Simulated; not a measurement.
## Ga$_{2}$AsP under strains and displacements

Computed with an electronic-structure code, DFT PBE, scalar-relativistic, plane waves, PAW.

Settings: cutoff 420 eV, Γ-centred mesh 9×9×9 on the computed 4-atom cell, Gaussian smearing of 0.02 eV; no spin polarisation.

Reference cell:

```xyz
4
Lattice="1.9651 1.1346 6.4173 -1.9651 1.1346 6.4173 0.0000 -2.2691 6.4173" Properties=species:S:1:pos:R:3 pbc="T T T"
Ga    0.0000    0.0000   19.2047
Ga    0.0000    0.0000    9.6739
P     0.0000    0.0000   12.0328
As    0.0000    0.0000    2.4052
```

Each variant moves atoms of this cell by the vectors given, if any (Å), and then applies a symmetric strain (tensor components, Cartesian axes). The reference cell isn't relaxed at this level. Energies are per atom at zero smearing, counted from the lowest variant. Pressure is positive in compression.

1. strain (xx yy zz yz xz xy, %) -0.06 -0.06 5.94 0.00 0.00 0.00; moves: Ga1 (0.000, 0.000, 0.048); Ga2 (0.000, 0.000, -0.225); P3 (0.000, 0.000, -0.015); As4 (0.000, 0.000, 0.192)
2. strain (xx yy zz yz xz xy, %) 5.25 4.52 3.96 0.02 -0.38 -2.00; moves: Ga1 (-0.078, 0.103, -0.132); Ga2 (-0.031, -0.047, 0.062); P3 (0.072, -0.162, 0.069); As4 (0.038, 0.106, 0.001)
3. no strain; moves: As4 (0.075, -0.018, 0.047)
4. strain (xx yy zz yz xz xy, %) -1.79 -0.18 -0.39 -0.83 -0.03 0.53; moves: Ga1 (0.027, -0.060, -0.064); Ga2 (0.090, -0.055, 0.001); P3 (-0.017, 0.035, 0.017); As4 (-0.100, 0.081, 0.045)
5. strain (xx yy zz yz xz xy, %) 3.40 0.58 0.22 1.87 0.00 0.00; moves: Ga1 (0.000, 0.030, 0.011); Ga2 (0.000, -0.050, 0.080); P3 (0.000, 0.005, -0.042); As4 (0.000, 0.016, -0.049)

```json
{"result": "A", "ΔE (meV/atom)": "0.0", "P (GPa)": "2.88", "largest force (eV/Å)": "1.10", "gap on mesh (eV)": "0.91"}
{"result": "B", "ΔE (meV/atom)": "88.0", "P (GPa)": "5.75", "largest force (eV/Å)": "2.32", "gap on mesh (eV)": "0.35"}
{"result": "C", "ΔE (meV/atom)": "25.3", "P (GPa)": "0.24", "largest force (eV/Å)": "1.76", "gap on mesh (eV)": "0.40"}
{"result": "D", "ΔE (meV/atom)": "158.0", "P (GPa)": "1.27", "largest force (eV/Å)": "2.11", "gap on mesh (eV)": "0.47"}
{"result": "E", "ΔE (meV/atom)": "174.8", "P (GPa)": "-3.62", "largest force (eV/Å)": "2.78", "gap on mesh (eV)": "0.03"}
```

**Question.** Which variant gave which result?

**Answer.** A is 3, B is 4, C is 5, D is 1, E is 2.

An odd mesh misses points on the zone edge, so a gap read on it can be too wide.

Run times: 5 timed runs behind this (PBE single point; inputs of 4 atoms) took 10 to 43 s of wall time each (median 38 s), on one thread (processor not recorded). Launch command: `dft run input.yaml --threads 1 --pin off --max-ram 1331MiB --backend cpu --events-out ev --progress --plain --runs-dir out`. The program was a development build.
